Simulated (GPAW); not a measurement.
# LaN (P4/nmm) in GPAW: band structure with r2SCAN

Aim: the band structure of LaN with r2SCAN.

Program: GPAW 26.7.0. These are calculated values, not measurements. Logs are shortened: lines on timing, memory, paths and dates and some standing lists are left out, and cuts for length are marked. The log counts tension as positive stress, the text compression.

## 1. Starting point

It takes space group P4/nmm (No. 129, tetragonal). Conventional cell: a = 4.458 Å, b = 4.458 Å, c = 3.756 Å, α = 90.00°, β = 90.00°, γ = 90.00°. La (site symmetry 4mm) is surrounded by 4 N at 2.44 Å. Around N (site symmetry -4m2) lie 4 La at 2.44 Å.

The cell comes from a database or a generator and needn't be the stable form of this composition.

## 2. Band structure, r2SCAN

run.py reads:

```python
from ase import Atoms
from ase.dft.bandgap import bandgap
from ase.io import write
from ase.units import GPa
from gpaw import GPAW, PW

atoms = Atoms(['La', 'La', 'N', 'N'],
              cell=[[4.458485, 0.0, 0.0],
                    [0.0, 4.458485, 0.0],
                    [0.0, 0.0, 3.756109]],
              scaled_positions=[[0.0, 0.5, 0.73851],
                                [0.5, 0.0, 0.26149],
                                [0.0, 0.0, 0.0],
                                [0.5, 0.5, 0.0]],
              pbc=True)

calc = GPAW(mode=PW(800),
            xc='MGGA_X_R2SCAN+MGGA_C_R2SCAN',
            kpts={'size': (5, 5, 6), 'gamma': True},
            occupations={'name': 'fermi-dirac', 'width': 0.05},
            nbands=36,
            convergence={'density': 1e-05, 'energy': 1e-05},
            maxiter=150,
            txt='gpaw.txt')
atoms.calc = calc
energy = atoms.get_potential_energy()
forces = atoms.get_forces()
stress = atoms.get_stress()
calc.write('gs.gpw')
write('result.traj', atoms)
print(f'Energy: {energy:.6f} eV')
print('Forces (eV/A):')
print(forces.round(4))
print('Stress (GPa):', (stress / GPa).round(3))
print('Fermi level:', round(calc.get_fermi_level(), 4), 'eV')
print(f'Gap: {bandgap(calc)[0]:.4f} eV, direct: {bandgap(calc, direct=True)[0]:.4f} eV')

path = atoms.cell.bandpath('GXMGZRAZ,XR,MA', npoints=60, eps=1e-4)
bs_calc = calc.fixed_density(kpts=path, symmetry='off', nbands=54,
                             convergence={'bands': 'CBM+6.0', 'eigenstates': 1e-6}, txt='bands.txt')
bs = bs_calc.band_structure()
bs.write('bs.json')
print(f'Gap on the path: {bandgap(bs_calc)[0]:.4f} eV')
```

Potentials or basis: GPAW PAW data sets (gpaw-data 1.2.1), pw.

Command:

```bash
$ OMP_NUM_THREADS=1 python run.py
```

gpaw.txt:

```text
__  _  _
 | _ |_)|_||  |
 |__||  | ||/\| - 26.7.0

Input parameters:
  mode=PW(ecut=800.0),
  convergence={'density': 1e-05, 'energy': 1e-05},
  kpts=MonkhorstPack(size=(5, 5, 6), gamma=True),
  maxiter=150,
  nbands=36,
  occupations=Occupations(name='fermi-dirac', width=0.05),
  xc=XC(name='MGGA_X_R2SCAN+MGGA_C_R2SCAN')

Diagonalizing LCAO Hamiltonian
Converting LCAO to pw mode
    .----------.
   /|          |
  / |          |
 * La          |
 |  |          |
 |  .----------.
 | /    N     /
 |/    La    /
 N----------*

Atoms  # Å, Bohr magnetons
|   | symbol |        x |        y |        z |    initial magnetic moments |
|---|--------|----------|----------|----------|-----------------------------|
| 0 |     La | 0.000000 | 2.229242 | 2.773924 | ( 0.0000,  0.0000,  0.0000) |
| 1 |     La | 2.229242 | 0.000000 | 0.982185 | ( 0.0000,  0.0000,  0.0000) |
| 2 |      N | 0.000000 | 0.000000 | 0.000000 | ( 0.0000,  0.0000,  0.0000) |
| 3 |      N | 2.229242 | 2.229242 | 0.000000 | ( 0.0000,  0.0000,  0.0000) |

Unit cell  # Å
| periodic |        x |        y |        z |  lengths |    angles |
|----------|----------|----------|----------|----------|-----------|
|      yes | 4.458485 | 0.000000 | 0.000000 | 4.458485 | 90.000000 |
|      yes | 0.000000 | 4.458485 | 0.000000 | 4.458485 | 90.000000 |
|      yes | 0.000000 | 0.000000 | 3.756109 | 3.756109 | 90.000000 |

Number of symmetries: 8
Symmetry operations  # r_c * U_cc + t_c -> r_c
|   | kind |            matrix            |
|---|------|------------------------------|
| 0 |  E   |  1, 0, 0,  0, 1, 0,  0, 0, 1 |
| 1 |  σ   |  1, 0, 0,  0,-1, 0,  0, 0, 1 |
| 2 |  C2  |  0, 1, 0,  1, 0, 0,  0, 0,-1 |
| 3 |  S4  |  0, 1, 0, -1, 0, 0,  0, 0,-1 |
| 4 |  S4  |  0,-1, 0,  1, 0, 0,  0, 0,-1 |
| 5 |  C2  |  0,-1, 0, -1, 0, 0,  0, 0,-1 |
| 6 |  σ   | -1, 0, 0,  0, 1, 0,  0, 0, 1 |
| 7 |  C2  | -1, 0, 0,  0,-1, 0,  0, 0, 1 |

BZ-sampling:
  Number of BZ points: 150
  Number of IBZ points: 24

  Monkhorst-Pack size: [5, 5, 6]
  Monkhorst-Pack shift: [0.0, 0.0, 0.08333333333333333]

K-points  # in reciprocal-cell coordinates
|     |                                coordinates |     weight |
|-----|--------------------------------------------|------------|
|   0 | (  0.00000000,   0.00000000,   0.00000000) | 0.00666667 |
|   1 | (  0.00000000,   0.00000000,   0.16666667) | 0.01333333 |
|   2 | (  0.00000000,   0.00000000,   0.33333333) | 0.01333333 |
|   3 | (  0.00000000,   0.00000000,   0.50000000) | 0.00666667 |
|   4 | (  0.20000000,   0.00000000,   0.00000000) | 0.02666667 |
|   5 | (  0.20000000,   0.00000000,   0.16666667) | 0.05333333 |
|   6 | (  0.20000000,   0.00000000,   0.33333333) | 0.05333333 |
|   7 | (  0.20000000,   0.00000000,   0.50000000) | 0.02666667 |
|   8 | (  0.20000000,   0.20000000,   0.00000000) | 0.02666667 |
|   9 | (  0.20000000,   0.20000000,   0.16666667) | 0.05333333 |
| ... |                                            |            |
|  23 | (  0.40000000,   0.40000000,   0.50000000) | 0.02666667 |

Plane wave coefficients: 3862
Cutoff: 800.0 eV

Spin-components: 1 (collinear spins)
Bands:           36
Projectors:      26
Spin-degeneracy: 2
Datatype:        complex128

Parallelization:
  kpt:    1
  domain: 1
  band:   1

Density:
  Valence electrons: 32.0
  Components: 1
  Grid points: [30 30 25]
  Charge: 0.0  # |e|

Potential:
  Grid points: [30 30 25]

species:
  La:
    name:    Lanthanum
    Z:       57.0
    valence: 11
    core:    46
    charge:  0.0  # [|e|]
    compensation charges:
      type: gauss
      rc: 0.35  # [Å]
      lmax: 2
    cutoffs:
      filter: 1.17  # [Å]
      core: 2.19  # [Å]
    projectors
    | kind |    occ | energy [eV] | rcut [Å] |
    |------|--------|-------------|----------|
    |   5s |  2.000 |     -38.923 |    1.164 |
    |   6s |  2.000 |      -3.679 |    1.164 |
    |   5p |  6.000 |     -22.400 |    1.164 |
    |   6p |  0.000 |      -1.352 |    1.164 |
    |   5d |  1.000 |      -3.090 |    1.164 |
    |   4f |  0.000 |      -4.340 |    1.164 |
    |    d |        |      24.122 |    1.164 |
    |    f |        |      22.872 |    1.164 |

    Using partial waves for La as LCAO basis

  N:
    name:    Nitrogen
    Z:       7.0
    valence: 5
    core:    2
    charge:  0.0  # [|e|]
    compensation charges:
      type: gauss
      rc: 0.18  # [Å]
      lmax: 2
    cutoffs:
      filter: 1.11  # [Å]
      core: 0.96  # [Å]
    projectors
    | kind |    occ | energy [eV] | rcut [Å] |
    |------|--------|-------------|----------|
    |   2s |  2.000 |     -18.583 |    0.603 |
    |   2p |  3.000 |      -7.089 |    0.529 |
    |    s |        |       8.629 |    0.603 |
    |    p |        |      20.123 |    0.529 |
    |    d |        |       0.000 |    0.577 |

    Using partial waves for N as LCAO basis

Reference energy: -465189.688451  # eV

eigensolver:
  PPCG
  Converge bands: occupied
  niter=2

density mixing:
  MSR1-Mixer
  Pratt-step length: 0.05
  Maximum mixing coefficient: 0.75
  Old densities: 10
  SVD Regularization: 0.005
  Good broyden scale: 1.0
  Trust region scale: 1.0
  Backstep threshold: 4.0
  History deletion threshold: 6.0
  Fourier metric: weight=20.0, sigma=0.015

occupation numbers:
  Fermi-Dirac:
    width: 0.0500  # eV

poisson solver:
  ecut: 6400.0  # eV

xc functional:
  name: MGGA_X_R2SCAN+MGGA_C_R2SCAN with 2 nearest neighbor stencil

convergence criteria:
- Maximum integral of absolute [dens]ity change: 1e-05 electrons / valence electron
- Maximum [total energy] change in last 3 cyles: 1e-05 eV / valence electron
- Maximum integral of absolute [eigenst]ate change: 4e-08 eV^2 / valence electron
maximum number of iterations: 150

SCF iterations
|iter     | |      energy | eigst |  dens |
|---------|-|-------------|-------|-------|
|iter:   1| |  -79.737567 | -0.03 |       |
|iter:   2| |  -65.788490 | -1.05 | -0.78 |
|iter:   3| |  -64.651217 | +0.73 | -0.82 |
|iter:   4| |  -62.979398 | +0.20 | -0.99 |
|iter:   5| |  -62.968065 | -1.22 | -1.51 |
|iter:   6| |  -62.956431 | -2.31 | -1.93 |
|iter:   7| |  -62.956816 | -2.98 | -2.50 |
|iter:   8| |  -62.956597 | -4.04 | -2.86 |
|iter:   9| |  -62.956590c| -4.61 | -3.50 |
|iter:  10| |  -62.956590c| -6.51 | -4.07 |
|iter:  11| |  -62.956590c| -7.49c| -4.70 |
|iter:  12| |  -62.956590c| -8.31c| -5.43c|

Converged in 12 steps
Energy contributions relative to reference atoms: (reference = -465189.688451)

Energy contributions:
  Kinetic:          12.110055
  Coulomb:          -5.674789
  Zero:             -1.981235
  External:          0.000000
  Xc:              -67.410622
  Entropy:          -0.000000
  Spinorbit:         0.000000
  ----------------------------
  Free energy:     -62.956590
  Extrapolated:    -62.956590

dipole moment: (-39.524073, -39.524073, -18.703489)  # |e|*Ang

Fermi level: 11.246
Eigenvalues  # (at kpt = [0.000, 0.000, 0.000])
| band index |      eig [eV] | occ [0-2] |
|------------|---------------|-----------|
|          0 |       -22.131 |     2.000 |
|        ... |               |           |
|          8 |        -2.897 |     2.000 |
|          9 |        -1.950 |     2.000 |
|         10 |         7.297 |     2.000 |
|         11 |         8.986 |     2.000 |
|         12 |         8.986 |     2.000 |
|         13 |         9.038 |     2.000 |
[... 8 lines left out ...]
|         22 |        14.222 |     0.000 |
|         23 |        14.222 |     0.000 |
|        ... |               |           |
|         35 |        16.457 |     0.000 |

Gap: 1.975 eV
Transition (v -> c):
  (s=0, k=8, n=15, [0.20, 0.20, 0.00]) -> (s=0, k=0, n=16, [0.00, 0.00, 0.00])
Direct/indirect transitions are different
Direct gap: 2.277 eV
Transition at: (s=0, k=0, n=15, [0.00, 0.00, 0.00])

Forces  # eV/Ang
|       x |       y |        z |
|---------|---------|----------|
| 0.00000 | 0.00000 | -0.04381 |  # La   0
| 0.00000 | 0.00000 |  0.04381 |  # La   1
| 0.00000 | 0.00000 |  0.00000 |  # N    2
| 0.00000 | 0.00000 |  0.00000 |  # N    3

Stress tensor  # eV/Ang^3
|        x |        y |        z |
|----------|----------|----------|
| 0.004804 | 0.000000 | 0.000000 |
| 0.000000 | 0.004804 | 0.000000 |
| 0.000000 | 0.000000 | 0.006402 |

# Writing to gs.gpw (mode='')
```

It took 9.4 min on 1 thread of AMD EPYC (Zen 3), shared host; peak memory 1.4 GiB.

What came out:

| Item | Value |
| --- | --- |
| Free energy | -62.9566 eV |
| Pressure | -0.9 GPa |
| Largest force | 0.044 eV/Å |
| Band gap on the k mesh | 1.98 eV, indirect (least direct gap 2.28 eV) |
| Band gap along the path | 1.97 eV, indirect (least direct gap 2.28 eV) |

Forces on the atoms (eV/Å):
```
La   0.000  0.000 -0.044
La   0.000  0.000  0.044
N    0.000  0.000  0.000
N    0.000  0.000  0.000
```

Stress tensor (GPa, compression positive):
```
-0.77  0.00  0.00
 0.00 -0.77  0.00
 0.00  0.00 -1.03
```

Levels at the corners of the path, in eV from the valence-band top:
```tsv
point	band 14	band 15	band 16	band 17	band 18	band 19
Γ	-1.21	-0.30	-0.30	1.97	2.23	2.96
X	-1.14	-1.05	-1.05	2.19	2.19	3.08
M	-1.50	-0.60	-0.60	2.07	2.07	2.77
Γ	-1.21	-0.30	-0.30	1.97	2.23	2.96
Z	-2.04	-1.36	-1.36	3.03	3.40	3.90
R	-2.00	-1.34	-1.34	3.66	3.66	4.01
A	-1.32	-1.21	-1.21	3.13	3.13	3.26
Z	-2.04	-1.36	-1.36	3.03	3.40	3.90
X	-1.14	-1.05	-1.05	2.19	2.19	3.08
R	-2.00	-1.34	-1.34	3.66	3.66	4.01
M	-1.50	-0.60	-0.60	2.07	2.07	2.77
A	-1.32	-1.21	-1.21	3.13	3.13	3.26
```

Caveat: one-centre terms of the f shell are cut off; the PAW data sets were made with another functional, which shifts forces and pressure a little; spin-orbit coupling is left out, which moves the levels of the heavy elements. r2SCAN opens gaps a little over a GGA but as a rule still falls short of measured ones.
